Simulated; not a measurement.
Computed with DFT PBE, scalar-relativistic, plane waves, PAW. Settings: cutoff 420 eV, Γ-centred meshes spaced at most about 0.3 Å⁻¹, and about 0.25 Å⁻¹ or finer for metals (2π included), Gaussian smearing. No spin polarisation.

All energies are static (0 K, no zero-point motion).

**Question.** Order these relaxed structures of Cs₂S₃ by energy, lowest first, with the energy over the lowest of them.
A.

Space group Amm2 (No. 38). a = 6.350 Å, b = 9.969 Å, c = 8.314 Å, α = 90.00°, β = 90.00°, γ = 90.00°
```tsv
atom	site	symmetry	x	y	z
Cs	2b	mm2	0.5000	0.0000	0.1173
Cs	2a	mm2	0.0000	0.0000	0.7050
S	4e	m..	0.5000	0.1672	0.7377
S	2b	mm2	0.5000	0.0000	0.5864
```

B.

Space group P-3m1 (No. 164). a = 4.282 Å, b = 4.282 Å, c = 11.242 Å, α = 90.00°, β = 90.00°, γ = 120.00°
| atom | site | symmetry | x | y | z |
| --- | --- | --- | --- | --- | --- |
| Cs | 2d | 3m. | 0.3333 | 0.6667 | 0.1982 |
| S | 1a | -3m. | 0.0000 | 0.0000 | 0.0000 |
| S | 2d | 3m. | 0.3333 | 0.6667 | 0.5213 |

**Answer.** A (0 meV/atom), B (442 meV/atom). Counting S atoms around Cs (those within 1.25 times the shortest such distance or 1.15 times the sum of covalent radii; a plus sign parts nearer from farther groups; a slash parts the counts of unlike sites): A has Cs 4+1/6; B has Cs 3+1+3. A holds S–S units of three or more atoms (shortest 2.09 Å); in B the shortest S–S distance is 2.52 Å, near bonding range too. Both come from invented guesses. The lowest form computed isn't among them: it has space group Cmc2_1 (No. 36), 36.9 Å³/atom, is reached from a cell as deposited in COD and lies 93 meV/atom below the best shown.

A magnetic state wasn't ruled out in cells without spin, among them P-3m1. Cells relaxed within their symmetry can be saddle points. Some types were kept out of the candidates beforehand, so the set may lack a known form.
